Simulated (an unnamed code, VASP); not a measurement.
**One calculation of CsBr, two programs**

```xyz
16
Lattice="8.5720 0.0000 0.0000 0.0000 -8.5720 0.0000 0.0000 0.0000 -8.5720" Properties=species:S:1:pos:R:3 pbc="T T T"
Cs    0.0000   -4.2860   -4.2860
Cs    0.0000   -4.2860    0.0000
Cs    0.0000    0.0000   -4.2860
Cs    0.0000    0.0000    0.0000
Cs    4.2860   -4.2860   -4.2860
Cs    4.2860   -4.2860    0.0000
Cs    4.2860    0.0000   -4.2860
Cs    4.2860    0.0000    0.0000
Br    2.1430   -2.1430   -2.1430
Br    2.1430   -2.1430   -6.4290
Br    2.1430   -6.4290   -2.1430
Br    2.1430   -6.4290   -6.4290
Br    6.4290   -2.1430   -2.1430
Br    6.4290   -2.1430   -6.4290
Br    6.4290   -6.4290   -2.1430
Br    6.4290   -6.4290   -6.4290
```

Alike in both runs: task single point; functional PBEsol; k mesh 1 × 1 × 1; occupations gaussian, width 0.1 eV; no spin polarisation.

|  | VASP | unnamed code |
| --- | --- | --- |
| version | VASP 6.6.1 | unnamed code |
| potentials or method | VASP PAW PBE potentials, release 64 (Cs_sv, Br) | scalar-relativistic, plane waves, PAW |
| plane-wave cutoff (eV) | 520 | 420 |
| valence electrons in the cell | 128 | 128 |

The unnamed code gave:

```
gap on the k mesh at the Fermi level (eV) : 4.28
least direct gap on the mesh (eV)         : 4.28
pressure (GPa)                            : 0.5
```

**Question.** Which values does VASP return?

**Answer.** gap on the k mesh at the Fermi level (eV): 4.27; least direct gap on the mesh (eV): 4.27; pressure (GPa): 0.6.

Caveats: the k mesh is coarse (spacing up to 0.73 Å⁻¹), so the values aren't converged; the PAW data sets were made with another functional, which shifts forces and pressure a little (VASP); spin-orbit coupling is left out, which moves the levels of the heavy elements; an odd mesh through Γ misses points on the zone boundary, where band edges often lie.

Time and hardware:

- unnamed code: 1.7 s of wall time on 4 threads (processor not recorded), started by `dft run input.yaml --threads 4 --pin off --max-ram 5120MiB --backend cpu --events-out ev --progress --plain --runs-dir out`.

Each time is that of a single run on a shared host, so it is rough. A run may also have computed things that aren't shown. The unnamed code was a development build. These times show the scale of the cost.
